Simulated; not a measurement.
# InTe: pressure and energy less free atoms as volume per atom varies

Results calculated with an electronic-structure code, not measured. Periodic Kohn-Sham DFT of a crystal at fixed atoms; pressure and stress are positive in compression; the energy is the free energy less that of spherical unpolarised free atoms; site moments are those in the method's own spheres, positive along +z.

Cell of the first row (space group Fm-3m, No. 225):
```
cell vectors (Å)
   0.0000     2.8266     2.8266
   2.8266     0.0000     2.8266
   2.8266     2.8266     0.0000
atoms (fractions of the cell vectors)
In  0.00000  0.00000  0.00000
Te  0.50000  0.50000  0.50000
```

Settings of every row: method all-electron LAPW; functional PBE; relativity scalar; k mesh 12x12x12; filling fermi-dirac; smearing width 0.03 eV; basis error target 1 meV/atom; nucleus gaussian.

Atom start moment: 0 on all atoms.

Limits: all rows lie far from zero pressure; no spin-orbit coupling on heavy atoms.

```csv
row,volume per atom (Å³),pressure (GPa),energy less free atoms (eV/atom)
1,22.584,27.944,-2.5952
2,23.532,21.971,-2.7424
3,24.013,?,?
4,24.493,17.081,-2.8589
5,25.453,12.992,-2.9487
```

Question: what pressure and energy less free atoms should row 3 give?

Worked fit of pressure. Take u = (V_r/V)^(2/3) − 1 with V_r = 24.012 Å³ an atom, which is twice the finite (Eulerian) strain; such expansions in the strain, on which the Birch-Murnaghan equation of state is built, carry the rest volume and the bulk modulus. The shown rows have u = 0.04172, 0.01355, -0.01314, -0.03811. Least squares give pressure = 19.4058 + 185.386 × u + 456.37 × u² GPa; a straight line predicts inner rows, each left out in turn, worse (root mean square 0.46 against 0.07 GPa). The rows lie off it by 0.010, -0.031, 0.032, -0.012 (root mean square 0.024 GPa). The withheld row has u = -3e-05, so the fit gives 19.4058 + 185.386 × (-3e-05) + 456.37 × (-3e-05)² = 19.400 GPa.

The calculation gave 19.396 GPa. The fit lies 0.004 GPa (0.027 % of the column's range) above it; its largest miss of a shown row is 0.032 GPa.

Worked fit of energy less free atoms. Take u = (V_r/V)^(2/3) − 1 with V_r = 24.012 Å³ an atom, which is twice the finite (Eulerian) strain; such expansions in the strain, on which the Birch-Murnaghan equation of state is built, carry the rest volume and the bulk modulus. The shown rows have u = 0.04172, 0.01355, -0.01314, -0.03811. Least squares give energy less free atoms = −2.80428 + 4.3715 × u + 15.311 × u² eV/atom; a straight line predicts inner rows, each left out in turn, worse (root mean square 0.015 against 0.00038 eV/atom). The rows lie off it by 0.0001, -0.0002, 0.0002, -0.0001. The withheld row has u = -3e-05, so the fit gives −2.80428 + 4.3715 × (-3e-05) + 15.311 × (-3e-05)² = -2.8044 eV/atom.

The calculation gave -2.8043 eV/atom. The fit lies 0.0001 eV/atom (0.028 % of the column's range) below it, one unit of the last digit.

Cost: 5 timed runs behind this (inputs of 2 atoms) took 15 to 27 s of wall time each (median 18 s), on one thread (processor not recorded). The program was a development build.
